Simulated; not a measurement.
**Deforming ZnPt**

```
Zn Pt
1.0
     2.86400    0.00000    0.00000
     0.00000    2.86400    0.00000
     0.00000    0.00000    3.51000
Zn Pt
1 1
Direct
  0.50000 0.50000 0.50000
  0.00000 0.00000 0.00000
```

Atoms are numbered in the order listed.

Conventional cell: a = 2.864 Å, b = 2.864 Å, c = 3.510 Å, α = 90.00°, β = 90.00°, γ = 90.00°. Zn (atom 1) is surrounded by 8 Pt at 2.68 Å and 4 Zn at 2.86 Å. Pt (atom 2) is surrounded by 8 Zn at 2.68 Å and 4 Pt at 2.86 Å.

The cell is COD entry 1522602, as deposited and not checked against the literature; nothing was relaxed.

Spin–orbit coupling is left out, though it moves levels of the heavy atoms by tenths of an eV or more.

Level of theory: DFT, PBE, all-electron LAPW, scalar-relativistic.

The runs use a Γ-centred 14×14×12 k mesh, Fermi–Dirac smearing of 0.03 eV, basis error target 0.25 meV/atom, no spin polarisation.

The unchanged cell is at 2.50 GPa.

In a metal, stresses and small energies carry noise from the k mesh.

x, y and z are the Cartesian axes of the cell as listed; fractional coordinates follow a strain, and an engineering shear is twice the off-diagonal strain component.

Question: One change gave: energy change +1 meV/atom; stress change (xx, yy, zz, yz, xz, xy) 0.78, 0.78, -1.05, 0.00, 0.00, 0.00 GPa, compression positive. Which change was it?
A. atom 2 (Pt) moved by (0.0500, 0.0000, 0.0000) Å
B. z strained by +4 % at fixed volume
C. z strained by +1.5 % at fixed volume

Answer: C. For z strained by +4 % at fixed volume: energy change +9 meV/atom; stress change (xx, yy, zz, yz, xz, xy) 2.26, 2.26, -2.82, 0.00, 0.00, 0.00 GPa, compression positive. For atom 2 (Pt) moved by (0.0500, 0.0000, 0.0000) Å: energy change +3 meV/atom; stress change (xx, yy, zz, yz, xz, xy) 0.04, 0.15, 0.23, 0.00, 0.00, 0.00 GPa, compression positive; change of the force on Pt2 (-0.212, 0.000, 0.000) eV/Å.

Question: What force constant does this one finite step give for Pt2 along its displacement (all its periodic images move with it)?

Answer: k = −ΔF·u/|u|² = 4.23 eV/Å², so the force pulls the atom back.

Time and hardware: 4 timed runs behind this (inputs of 2 atoms) needed 92 s to 6 min of wall time each, on one thread (processor not recorded). The program was a development build.
